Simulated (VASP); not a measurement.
Input of a VASP 6.6.1 run:

Contents of POSCAR:

```
NiO2
1.0
    2.7987818650      0.0000000000      0.0000000000
   -1.3993909325      2.4238161948      0.0000000000
    0.0000000000      0.0000000000      4.6182730000
Ni O
1 2
Direct
    0.0000000000      0.0000000000      0.5000000000
    0.3333333333      0.6666666667      0.2939610000
    0.6666666667      0.3333333333      0.7060390000
```

Contents of INCAR.step1:

```
SYSTEM = NiO2
  PREC = Accurate
  ENCUT = 520
  EDIFF = 1E-6
  ISMEAR = -1
  SIGMA = 0.05
  LREAL = .FALSE.
  LASPH = .TRUE.
  NELM = 100
  ALGO = Fast
  ISIF = 2
  LWAVE = .FALSE.
  LCHARG = .TRUE.
  ISPIN = 2
  MAGMOM = 1 0 0
  LORBIT = 11
  LMAXMIX = 4
  GGA = 91
```

File KPOINTS.step1:

```
Automatic mesh
0
G
  8 8 5
  0 0 0
```

INCAR.step2

```
SYSTEM = NiO2
  PREC = Accurate
  ENCUT = 520
  EDIFF = 1E-6
  ISMEAR = 0
  SIGMA = 0.05
  LREAL = .FALSE.
  LASPH = .TRUE.
  NELM = 100
  ALGO = Fast
  ISIF = 2
  LWAVE = .FALSE.
  LCHARG = .FALSE.
  ISPIN = 2
  MAGMOM = 1 0 0
  LORBIT = 11
  LMAXMIX = 4
  GGA = 91
  ICHARG = 11
```

The input KPOINTS.step2:

```
path GMKGALHA,LM,KH
10
line-mode
reciprocal
 0.0000000000  0.0000000000  0.0000000000  G
 0.5000000000  0.0000000000  0.0000000000  M

 0.5000000000  0.0000000000  0.0000000000  M
 0.3333333333  0.3333333333  0.0000000000  K

 0.3333333333  0.3333333333  0.0000000000  K
 0.0000000000  0.0000000000  0.0000000000  G

 0.0000000000  0.0000000000  0.0000000000  G
 0.0000000000  0.0000000000  0.5000000000  A

 0.0000000000  0.0000000000  0.5000000000  A
 0.5000000000  0.0000000000  0.5000000000  L

 0.5000000000  0.0000000000  0.5000000000  L
 0.3333333333  0.3333333333  0.5000000000  H

 0.3333333333  0.3333333333  0.5000000000  H
 0.0000000000  0.0000000000  0.5000000000  A

 0.5000000000  0.0000000000  0.5000000000  L
 0.5000000000  0.0000000000  0.0000000000  M

 0.3333333333  0.3333333333  0.0000000000  K
 0.3333333333  0.3333333333  0.5000000000  H
```

Potentials or basis: VASP PAW PBE potentials, release 64 (Ni, O).

The run is started by

```sh
$ cat potpaw_PBE.64/Ni/POTCAR potpaw_PBE.64/O/POTCAR > POTCAR
$ cp INCAR.step1 INCAR
$ cp KPOINTS.step1 KPOINTS
$ mpirun -np 1 vasp_std > vasp.out
$ cp INCAR.step2 INCAR
$ cp KPOINTS.step2 KPOINTS
$ mpirun -np 1 vasp_std > vasp.out
```

Task: Estimate the band gap on the k mesh.

Result: 1.01 eV, indirect (least direct gap 1.23 eV).

Task: Estimate the net moment.

Result: 0.00 μB per cell.

Task: Predict the band gap along the path.

Result: 1.09 eV, indirect (least direct gap 1.36 eV).

Levels at the corners of the path, in eV from the valence-band top:
Spin up:
```tsv
point	band 7	band 8	band 9	band 10	band 11	band 12	band 13	band 14	band 15	band 16
Γ	-2.15	-0.98	-0.98	-0.66	-0.44	2.21	2.21	7.85	11.26	15.06
M	-2.65	-2.08	-1.78	-1.67	-1.03	1.59	2.17	12.65	13.48	14.30
M	-2.65	-2.08	-1.78	-1.67	-1.03	1.59	2.17	12.65	13.48	14.30
K	-3.40	-2.62	-1.84	-0.75	-0.75	1.34	1.34	14.16	15.05	15.06
K	-3.40	-2.62	-1.84	-0.75	-0.75	1.34	1.34	14.16	15.05	15.14
Γ	-2.15	-0.98	-0.98	-0.66	-0.44	2.21	2.21	7.85	11.26	15.06
Γ	-2.15	-0.98	-0.98	-0.66	-0.44	2.21	2.21	7.85	11.26	15.06
A	-2.15	-1.94	-1.02	-1.02	-0.12	2.25	2.25	9.91	10.10	14.39
A	-2.15	-1.94	-1.02	-1.02	-0.12	2.25	2.25	9.91	10.10	14.39
L	-2.57	-1.78	-1.70	-1.48	-1.12	1.59	2.08	11.96	13.03	15.07
L	-2.57	-1.78	-1.70	-1.48	-1.12	1.59	2.08	11.96	13.03	15.07
H	-3.31	-2.88	-1.83	-0.86	-0.86	1.63	1.63	13.85	14.86	15.88
H	-3.31	-2.88	-1.83	-0.86	-0.86	1.63	1.63	13.85	14.86	15.89
A	-2.15	-1.94	-1.02	-1.02	-0.12	2.25	2.25	9.91	10.10	14.39
L	-2.57	-1.78	-1.70	-1.48	-1.12	1.59	2.08	11.96	13.03	15.07
M	-2.65	-2.08	-1.78	-1.67	-1.03	1.59	2.17	12.65	13.48	14.30
K	-3.40	-2.62	-1.84	-0.75	-0.75	1.34	1.34	14.16	15.05	15.06
H	-3.31	-2.88	-1.83	-0.86	-0.86	1.63	1.63	13.85	14.86	15.91
```
Spin down:
```
point  band 8  band 9  band 10  band 11  band 12  band 13  band 14  band 15
    Γ   -0.98   -0.98    -0.66    -0.44     2.21     2.21     7.85    11.26
    M   -2.08   -1.78    -1.67    -1.03     1.59     2.17    12.65    13.48
    M   -2.08   -1.78    -1.67    -1.03     1.59     2.17    12.65    13.48
    K   -2.62   -1.84    -0.75    -0.75     1.34     1.34    14.16    15.05
    K   -2.62   -1.84    -0.75    -0.75     1.34     1.34    14.16    15.05
    Γ   -0.98   -0.98    -0.66    -0.44     2.21     2.21     7.85    11.26
    Γ   -0.98   -0.98    -0.66    -0.44     2.21     2.21     7.85    11.26
    A   -1.94   -1.02    -1.02    -0.12     2.25     2.25     9.91    10.10
    A   -1.94   -1.02    -1.02    -0.12     2.25     2.25     9.91    10.10
    L   -1.78   -1.70    -1.48    -1.12     1.59     2.08    11.96    13.03
    L   -1.78   -1.70    -1.48    -1.12     1.59     2.08    11.96    13.03
    H   -2.88   -1.83    -0.86    -0.86     1.63     1.63    13.85    14.86
    H   -2.88   -1.83    -0.86    -0.86     1.63     1.63    13.85    14.86
    A   -1.94   -1.02    -1.02    -0.12     2.25     2.25     9.91    10.10
    L   -1.78   -1.70    -1.48    -1.12     1.59     2.08    11.96    13.03
    M   -2.08   -1.78    -1.67    -1.03     1.59     2.17    12.65    13.48
    K   -2.62   -1.84    -0.75    -0.75     1.34     1.34    14.16    15.05
    H   -2.88   -1.83    -0.86    -0.86     1.63     1.63    13.85    14.86
```

Caveat: the log is that of the step along the path at fixed density, whose energy, stress, charges and moments have no meaning.

Run time: the PW91 band structure behind this (3 atoms in its input) took 74 s (wall time) on one MPI rank of Intel Xeon Platinum 8488C (Sapphire Rapids). The host was shared, so the time is rough.
